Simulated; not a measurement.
The system is TlBiTe2.

```xyz
4
Lattice="2.2633 1.3067 7.7059 -2.2633 1.3067 7.7059 0.0000 -2.6135 7.7059" Properties=species:S:1:pos:R:3 pbc="T T T"
Bi    0.0000    0.0000   11.5588
Tl    0.0000    0.0000    0.0000
Te    0.0000    0.0000    5.7794
Te    0.0000    0.0000   17.3382
```

```yaml
Program: an electronic-structure code
Task: relaxation of cell and atoms
Functional: PBEsol
Potentials_or_basis: all-electron LAPW, scalar-relativistic
Basis_error_allowed: 0.002 eV/atom
k_mesh: 7 × 7 × 7
Occupations: fermi-dirac, width 0.05 eV
Spin: no spin polarisation
```

At the start: volume 34.19 Å³/atom.

Q: How do energy, volume and symmetry change on relaxing?

A: Over 6 steps the energy falls by 35.8 meV/atom and the volume is 33.74 Å³/atom (-1.3 %); space group R-3m (No. 166, to 0.05 Å).

The path:
| step | energy change (eV) | largest force (eV/Å) | volume (Å³) |
| --- | --- | --- | --- |
| 1 | 0.0000 | 0.7979 | 136.74 |
| 2 | -0.1079 | 0.3442 | 130.97 |
| 3 | -0.1412 | 0.0561 | 134.62 |
| 4 | -0.1427 | 0.0133 | 134.74 |
| 5 | -0.1431 | 0.0031 | 134.96 |
| 6 | -0.1431 | 0.0031 | 134.96 |

Final structure:
```xyz
4
Lattice="2.2508 1.2995 7.6904 -2.2508 1.2995 7.6904 0.0000 -2.5990 7.6904" Properties=species:S:1:pos:R:3 pbc="T T T"
Bi    0.0000    0.0000   11.5356
Tl    0.0000    0.0000    0.0000
Te    0.0000    0.0000    5.6066
Te    0.0000    0.0000   17.4646
```

The PBEsol cell relaxation behind this (4 atoms in its input) took 2.5 min (wall time) on 2 threads of Arm Neoverse V2, with a peak memory of 0.73 GiB. The command was `dft run input.yaml --threads 2 --pin off --max-ram 8192MiB --backend cpu --events-out ev --progress --plain --runs-dir out`. The host was shared with other jobs. The program was a development build.
